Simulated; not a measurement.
This script for a dielectric-dependent hybrid calculation of MgS, space group Fm-3m with the program, Python API holds a mistake.

`ddh_mgs.py`
```python
'''Dielectric-dependent hybrid for MgS.'''

import logging
import sys

import dft as az
import numpy as np

logging.basicConfig(stream=sys.stdout, format='%(levelname)s %(message)s')
log = logging.getLogger('run')
log.setLevel(logging.INFO)

CUTOFF_EV = 470
METHOD = 'mp2'
OCCUPATIONS = 'fixed'


def count_gap(report):
    # lowest empty less highest filled band, counting bands; zero where they overlap
    return max(report.get('gap_by_band_count_ev') or 0.0, 0.0)


def main() -> None:
    mgs = (
        az.Lattice.of((0.0, 2.60165, 2.60165), (2.60165, 0.0, 2.60165), (2.60165, 2.60165, 0.0))
        .atom('Mg', (0.0, 0.0, 0.0))
        .atom('S', (0.5, 0.5, 0.5))
    )

    model = (
        mgs.calculation()
        .basis(CUTOFF_EV)
        .kpoints(4)
        .correlation(METHOD)
        .occupations(OCCUPATIONS)
        .band_table()
    )
    semilocal = model.functional('pbe').run().report
    hybrid = model.functional(exchange='pbe', correlation='pbe', exact_fraction='inverse_dielectric').run().report
    alpha = hybrid['hybrid']['exact_exchange_fraction']
    log.info(f'fraction of exact exchange {alpha:.4f}, so eps_inf = {1 / alpha:.2f}')
    log.info(f'gap by band count: {count_gap(semilocal):.3f} eV semilocal, {count_gap(hybrid):.3f} eV hybrid')


if __name__ == '__main__':
    main()
```

`python ddh_mgs.py` gives:
```text
Traceback (most recent call last):
  File "ddh_mgs.py", line 46, in <module>
    main()
    ~~~~^^
  File "ddh_mgs.py", line 38, in main
    semilocal = model.functional('pbe').run().report
                ~~~~~~~~~~~~~~~~~~~~~~~~~~~^^
  ...
dft.RefusalError: invalid value for `correlation`: it needs basis.gaussian or hamiltonian.integrals
```
(Library frames cut from the traceback.)

Find the fault and give the corrected script.

The fault: a wavefunction method is asked of a plane-wave crystal. Mended:

```diff
--- before
+++ after
@@ -13,3 +13,2 @@
 CUTOFF_EV = 470
-METHOD = 'mp2'
 OCCUPATIONS = 'fixed'
@@ -33,3 +32,2 @@
         .kpoints(4)
-        .correlation(METHOD)
         .occupations(OCCUPATIONS)
```

After the fix:

```console
$ python ddh_mgs.py
INFO fraction of exact exchange 0.1847, so eps_inf = 5.41
INFO gap by band count: 2.766 eV semilocal, 4.069 eV hybrid
```

Energy and stress may still move on a finer k-point mesh. The starting cell is as deposited in a crystallographic database; the results hold for this polymorph, which needn't be the stable one. Gaps and levels are Kohn-Sham values on a finite set of k-points. The gaps are those of a coarse mesh; the run finds the dielectric constant of the semilocal functional on meshes of its own. Finished in 16 s on 1 thread of Arm Neoverse V1, on a shared host, peak memory 0.63 GiB.
